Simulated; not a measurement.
Runs of the program on CoO. Symmetry: R-3m, No. 166, trigonal system. The conventional cell has a = 3.011 Å, b = 3.011 Å, c = 7.320 Å, α = 90.00°, β = 90.00°, γ = 120.00°. Co (site symmetry -3m) is surrounded by 6 O at 2.12 Å. Around O (site symmetry -3m) lie 6 Co at 2.12 Å. The cell is a database's computed one.

```csv
task,level,potentials or basis,spin,U,fixed moment (μB),cell,k mesh,cutoff (eV),smearing,hubbard projectors,double counting,points for each segment of the path,other keys,gap on the mesh (eV),pressure (GPa),moment (μB)
Wannier functions,PBE+D3(BJ),JTH PAW,"collinear, ferromagnetic start",-,-,as given,11 × 11 × 11,1380,gaussian 0.02 eV,-,-,-,scf.eigensolver.kind = davidson; basis.precision = f64; …,none,-,2.93
electrostatic potential,LDA,built-in PAW,"collinear, program default start",-,0,as given,11 × 11 × 11,420,fermi-dirac 0.05 eV,-,-,-,-,-,-33.8,0.00
single point,PBEsol+D3(BJ)+U,built-in PAW,"collinear, ferromagnetic start",Co d U = 3 eV,-,"atoms moved at random, drawn with an rms of 0.1 Å",8 × 8 × 8,420,gaussian 0.02 eV,ortho-atomic,fll,-,-,0.99,7.5,3.00
band structure,revPBE+D4+U,built-in PAW earlier set,"collinear, random start",Co d U = 3.5 eV,-,as given,11 × 11 × 11,930,gaussian 0.02 eV,all-electron-atomic,fll,14,hamiltonian.dispersion = d4,1.30,(a),3.00
```

**Question.** Estimate the missing entries.

**Answer.** (a) 10.1.

Caveats: a cell with one magnetic atom can't hold antiferromagnetic order, which such compounds often take (some runs); the PAW data sets come from PBE, with cores solved anew for the run's functional, which leaves a small shift of forces and pressure (some runs); the magnetic or orbital state may not be the lowest (some runs); semilocal functionals often make such compounds metallic where correlation or magnetic order opens a gap, which also shifts bond lengths (some runs); pairwise dispersion overbinds metals, which lowers pressure and volume (some runs); the pressure on the cell as given is tens of GPa (some runs); the total moment is fixed, so each spin has its own Fermi level (some runs).

A k mesh can miss the band edges.

A gap of «none» marks a metal or a gap under the smearing width.

Timing: 4 timed runs behind this (inputs of 2 atoms) took 49 s to 3.8 min of wall time each, on one thread of Arm Neoverse V2. Of these: PBEsol+D3(BJ)+U single point, 2.8 min; revPBE+D4+U band structure, 3.8 min. Launch command: `dft run input.yaml --threads 1 --pin off --max-ram 2560MiB --backend cpu --events-out ev --progress --plain --runs-dir out`. The times give a sense of scale, and aren't a controlled comparison. The hosts were shared, so the times are rough. The program was a development build.
